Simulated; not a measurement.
## What DFT gives for YPt3

```
Pt Y
1.0
     4.08494    0.00000    0.00000
     0.00000    4.08494    0.00000
     0.00000    0.00000    4.08494
Pt Y
3 1
Cartesian
  0.0000 2.0425 2.0425
  2.0425 0.0000 2.0425
  2.0425 2.0425 0.0000
  0.0000 0.0000 0.0000
```

Level: PBE, no spin polarisation; 420 eV; 8×8×8 Γ-centred mesh; fermi-dirac occupations (width 0.1 eV); the program, fixed geometry.

- Formation energy: -0.97 eV an atom against the elements' usual phases (free molecules for gases, crystals otherwise, with no correction for O₂ or N₂), so it is bound against them; other compounds may still compete. Relaxing would lower it.
- Electronic structure: It is a metal, with about 2.9 states/eV a cell as the mean within 0.25 eV of the Fermi level, mostly Pt d (75 %).
- Charges: Bader charges in e: Y +1.71, Pt -0.57. In the mean Y gives up most and Pt takes most.
- Contacts: Pt–Pt at 2.89 Å: least valence density 0.33 e/Å³ and ELF 0.31 there. Pt–Y at 2.89 Å: least valence density 0.24 e/Å³ and ELF 0.15 there. These are pseudo-fields; inside the PAW spheres they differ from the all-electron ones.
- Stress: The pressure is 5.3 GPa (compression positive), so with the atoms held at these fractions the cell would first expand.

Origin: a database entry at a rescaled volume.

Cost: the run behind this (4 atoms in its input) needed 30 s (wall time) on one thread (processor not recorded). The program was a development build.
